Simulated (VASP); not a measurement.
A VASP 6.6.1 single-point calculation on AlGaP$_{2}$

INCAR

```
IBRION = -1
EDIFF = 1E-7
LCHARG = .FALSE.
ISIF = 2
SIGMA = 0.02
LASPH = .TRUE.
ENCUT = 300
ISMEAR = -1
IMIX = 1
NBANDS = 21
NELM = 120
AMIX = 0.1
LWAVE = .FALSE.
PREC = Accurate
LREAL = .FALSE.
GGA = PE
NSW = 0
```

KPOINTS

```
KPOINTS created by Atomic Simulation Environment
0
Gamma
6 6 6
0 0 0
```

POSCAR

```
Al Ga P
 1.0000000000000000
     4.0543209115999996    0.0000000000000000    0.0000000000000000
     0.0000000000000000    4.0543209115999996    0.0000000000000000
     0.0000000000000000    0.0000000000000000    5.2056282873999997
 Al  Ga  P
   1   1   2
Cartesian
  2.0271604557999998  2.0271604557999998  2.6028141436999994
  0.0000000000000000  0.0000000000000000  0.0000000000000000
  0.0000000000000000  2.0271604557999998  1.3109994927340816
  2.0271604557999998  0.0000000000000000  3.8946287946659179
```

The recommended PBE PAW datasets give the neutral cell 26 valence electrons.

Command

```
mpirun -np 1 vasp_std
```

OSZICAR

```
N       E                     dE             d eps       ncg     rms          rms(c)
DAV:   1     0.105553436234E+03    0.10555E+03   -0.90414E+03  1733   0.103E+03
DAV:   2    -0.907611553807E+01   -0.11463E+03   -0.10964E+03  1811   0.244E+02
DAV:   3    -0.196976605668E+02   -0.10622E+02   -0.10510E+02  2060   0.686E+01
DAV:   4    -0.199711159235E+02   -0.27346E+00   -0.27307E+00  2135   0.118E+01
DAV:   5    -0.199790225780E+02   -0.79067E-02   -0.79052E-02  2138   0.172E+00    0.600E+00
DAV:   6    -0.197870233432E+02    0.19200E+00   -0.61418E-02  2606   0.280E+00    0.541E+00
DAV:   7    -0.196555013036E+02    0.13152E+00   -0.53341E-02  2555   0.206E+00    0.492E+00
DAV:   8    -0.195671072912E+02    0.88394E-01   -0.32498E-02  2608   0.149E+00    0.451E+00
DAV:   9    -0.195069469936E+02    0.60160E-01   -0.19279E-02  2593   0.111E+00    0.413E+00
DAV:  10    -0.194656743984E+02    0.41273E-01   -0.13502E-02  2509   0.838E-01    0.379E+00
...
DAV:  73    -0.193718881744E+02   -0.32769E-06   -0.25955E-08  1020   0.843E-04    0.489E-03
DAV:  74    -0.193718884547E+02   -0.28028E-06   -0.22326E-08   993   0.781E-04    0.445E-03
DAV:  75    -0.193718886944E+02   -0.23967E-06   -0.19094E-08   955   0.722E-04    0.406E-03
DAV:  76    -0.193718888991E+02   -0.20479E-06   -0.16369E-08   941   0.667E-04    0.370E-03
DAV:  77    -0.193718890738E+02   -0.17470E-06   -0.14025E-08   930   0.618E-04    0.338E-03
DAV:  78    -0.193718892228E+02   -0.14893E-06   -0.12039E-08   941   0.571E-04    0.309E-03
DAV:  79    -0.193718893496E+02   -0.12678E-06   -0.10324E-08   935   0.528E-04    0.283E-03
DAV:  80    -0.193718894574E+02   -0.10789E-06   -0.88417E-09   905   0.488E-04    0.259E-03
DAV:  81    -0.193718895491E+02   -0.91682E-07   -0.75894E-09   840   0.451E-04
   1 F= -.19371890E+02 E0= -.19371890E+02  d E =-.153949E-10
```

Standard output (part)

```
POSCAR found type information on POSCAR AlGaP
 POSCAR found :  3 types and       4 ions
 LDA part: xc-table for (Slater+PW92), standard interpolation
 POSCAR, INCAR and KPOINTS ok, starting setup
 WAVECAR not read
 entering main loop
```

From OUTCAR

```
k-points           NKPTS =     40   k-points in BZ     NKDIM =     40   number of bands    NBANDS=     21

   NELECT =      26.0000    total number of electrons

   dimension x,y,z NGX =    24 NGY =   24 NGZ =   30
   dimension x,y,z NGXF=    48 NGYF=   48 NGZF=   60

  energy-cutoff  :      300.00
  volume of cell :       85.57
      direct lattice vectors                 reciprocal lattice vectors
     4.054320912  0.000000000  0.000000000     0.246650431  0.000000000  0.000000000
     0.000000000  4.054320912  0.000000000     0.000000000  0.246650431  0.000000000
     0.000000000  0.000000000  5.205628287     0.000000000  0.000000000  0.192099771

 k-points in reciprocal lattice and weights: KPOINTS created by Atomic Simulation Env
   0.00000000  0.00000000  0.00000000       0.005
   0.16666667  0.00000000  0.00000000       0.019
   0.33333333  0.00000000  0.00000000       0.019
   0.50000000  0.00000000  0.00000000       0.009
   0.16666667  0.16666667  0.00000000       0.019
   0.33333333  0.16666667  0.00000000       0.037
   0.50000000  0.16666667  0.00000000       0.019
   0.33333333  0.33333333  0.00000000       0.019
   ...

 E-fermi :   4.7188

 k-point     1 :       0.0000    0.0000    0.0000
  band No.  band energies     occupation
      1     -10.1933      2.00000
      2     -10.1381      2.00000
      3     -10.1381      2.00000
      4     -10.1055      2.00000
      5     -10.0554      2.00000
      6      -7.5307      2.00000
      7      -4.8563      2.00000
      8      -1.2805      2.00000
      9       1.4816      2.00000
     10       1.4816      2.00000
     11       3.9903      2.00000
     12       3.9903      2.00000
     13       4.3326      2.00000
     14       5.4761      0.00000
     15       5.6041      0.00000
     16       6.4462      0.00000
     17       8.2558      0.00000
     18       8.4275      0.00000
     19       8.4275      0.00000
     20      12.4585      0.00000
     21      13.2487      0.00000

 k-point     2 :       0.1667    0.0000    0.0000
  band No.  band energies     occupation
      1     -10.1884      2.00000
      2     -10.1449      2.00000
      3     -10.1378      2.00000
      4     -10.1022      2.00000
      5     -10.0575      2.00000
      6      -7.3342      2.00000
      7      -4.9001      2.00000
      8      -1.2605      2.00000
      9       0.9507      2.00000
     10       1.6493      2.00000
     11       2.6532      2.00000
     12       3.8382      2.00000
     13       3.8612      2.00000
     14       5.7774      0.00000
     15       6.8151      0.00000
     16       7.3210      0.00000
     17       8.5751      0.00000
     18       8.6062      0.00000
     19       8.9982      0.00000
     20      11.7645      0.00000
     21      12.9364      0.00000

 ...

  Total       -2.1384391     -2.1384391      0.7458351      0.0000000      0.0000000      0.0000000
  in kB      -40.0403696    -40.0403696     13.9650989      0.0000000      0.0000000      0.0000000
  external PRESSURE =     -22.0385468 kB  Pullay stress =       0.0000000 kB

 POSITION                                       TOTAL-FORCE (eV/Angst)
 -----------------------------------------------------------------------------------
      2.02716      2.02716      2.60281        -0.000000      0.000000     -0.000000
      0.00000      0.00000      0.00000         0.000000     -0.000000     -0.000000
      0.00000      2.02716      1.31100        -0.000000      0.000000      0.063198
      2.02716      0.00000      3.89463        -0.000000     -0.000000     -0.063198
 -----------------------------------------------------------------------------------
    total drift:                                0.000000      0.000000      0.000000

  FREE ENERGIE OF THE ION-ELECTRON SYSTEM (eV)
  ---------------------------------------------------
  free  energy   TOTEN  =       -19.3718895491 eV

  energy  without entropy=      -19.3718895491  energy(sigma->0) =      -19.37188955
```

It converged. Results: gap between bands v and c on the k mesh 1.05 eV; least direct gap on the k mesh 1.14 eV; pressure -2.2 GPa; largest force 0.06 eV/Å. Band v is the last that the valence electrons fill when counted band by band, and c is the next.

On sound settings PBE gives a gap of 1.05 eV on its mesh and a pressure of -2.1 GPa for the intended cell.

The run took about 79 s on one core of a shared host (Intel Xeon Platinum 8488C) and held 0.16 GiB at most.
